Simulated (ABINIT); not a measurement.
**RbVF3: single point with PBE**

The system is RbVF3.

```
CELL_PARAMETERS angstrom
4.18200 0.00000 0.00000
0.00000 4.18200 0.00000
0.00000 0.00000 4.18200
ATOMIC_POSITIONS crystal
Rb 0.00000 0.00000 0.00000
V 0.50000 0.50000 0.50000
F 0.50000 0.00000 0.50000
F 0.00000 0.50000 0.50000
F 0.50000 0.50000 0.00000
```

```
Program                                         : ABINIT 10.8.3 (patched build)
Task                                            : single point
Functional                                      : PBE
Potentials or basis                             : JTH PAW PBE v2.0
Cutoff                                          : 626 eV
k mesh                                          : 7 × 7 × 7
Occupations                                     : fermi-dirac, width 0.05 eV
Spin                                            : collinear spin, ferromagnetic start
Starting moments                                : [0.0, 2.0, 0.0, 0.0, 0.0] μB
Fine-grid cutoff                                : 1224.51 eV
Exchange and correlation inside the PAW spheres : full angular mesh (pawxcdev 0, this build's default; the released program takes 1)
```

| Quantity | Value |
| --- | --- |
| Pressure | 3.1 GPa |
| Band gap on the k mesh | 0.85 eV, indirect (least direct gap 1.19 eV) |
| Net moment | 3.00 μB per cell |
| Site moments | Rb +0.00; V +2.55; F +0.02 μB |
| Valence electrons inside the program's atomic spheres | Rb 6.92; V 11.14; F 5.65 |

Levels at points of the mesh, in eV from the valence-band top:
Spin up:
```tsv
k point	band 21	band 22	band 23	band 24	band 25	band 26
(0.00, 0.00, 0.00)	-1.06	-1.06	-1.06	0.85	0.85	1.23
```
Spin down:
| k point | band 16 | band 17 | band 18 | band 19 | band 20 | band 21 | band 22 | band 23 | band 24 | band 25 |
| --- | --- | --- | --- | --- | --- | --- | --- | --- | --- | --- |
| (0.00, 0.00, 0.00) | -6.37 | -6.37 | -6.10 | -6.10 | -6.10 | 1.65 | 1.81 | 1.81 | 1.81 | 2.18 |

Wall time 2.1 min on 1 thread of Arm Neoverse V1 (shared host), peak memory 0.22 GiB.

Caveat: an odd mesh through Γ misses points on the zone boundary, where band edges often lie.
